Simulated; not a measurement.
Crystal: AlPt.

```xyz
8
Lattice="4.8789 0.0000 0.0000 0.0000 4.8789 0.0000 0.0000 0.0000 4.8789" Properties=species:S:1:pos:R:3 pbc="T T T"
Pt    4.1224    3.1960    1.6829
Pt    3.1960    1.6829    4.1224
Pt    1.6829    4.1224    3.1960
Pt    0.7565    0.7565    0.7565
Al    0.7610    1.6785    3.2004
Al    1.6785    3.2004    0.7610
Al    3.2004    0.7610    1.6785
Al    4.1180    4.1180    4.1180
```

The cell is a database's computed one.

Base run:

```yaml
Program: an electronic-structure code
Functional: PBEsol
Potentials_or_basis: built-in PAW
Cutoff: "420 eV (not typed: the program's choice for these potentials)"
k_mesh: 5 × 5 × 5
Occupations: fermi-dirac, width 0.05 eV
Spin: no spin polarisation
Hubbard_terms: Pt d U = 6 eV
```

Its results: band gap on the k mesh none (metal or under the smearing width); pressure -0.3 GPa; largest force 0.017 eV/Å.

**Question.** After a change of settings the same cell gave: band gap on the k mesh none (metal or under the smearing width); pressure -1.0 GPa; largest force 0.036 eV/Å. Which change was it?
A. hubbard terms from Pt d U = 6 eV to Pt d U = 3 eV
B. functional from PBEsol to PBE; hubbard terms from Pt d U = 6 eV to none; hubbard projectors from ortho-atomic (the default) to none
C. hubbard terms from Pt d U = 6 eV to Pt d U = 8 eV

**Answer.** A.

Caveats: U without spin polarisation on a metal has little footing; the PAW data sets come from PBE, with cores solved anew for the run's functional, which leaves a small shift of forces and pressure; the U is typed as a test and isn't derived for this compound.

Wall time of the runs with 8 atoms in the input: PBEsol single point, 1.8 s; PBEsol+U single point (6 runs), 2 to 3.1 s each; PBE band structure, 12 s. They ran on 4 threads of Arm Neoverse V2. Launch command: `dft run input.yaml --threads 4 --pin off --max-ram 11264MiB --backend cpu --events-out ev --progress --plain --runs-dir out`. The times give a sense of scale, and aren't a controlled comparison. The hosts were shared with other jobs. The program was a development build.
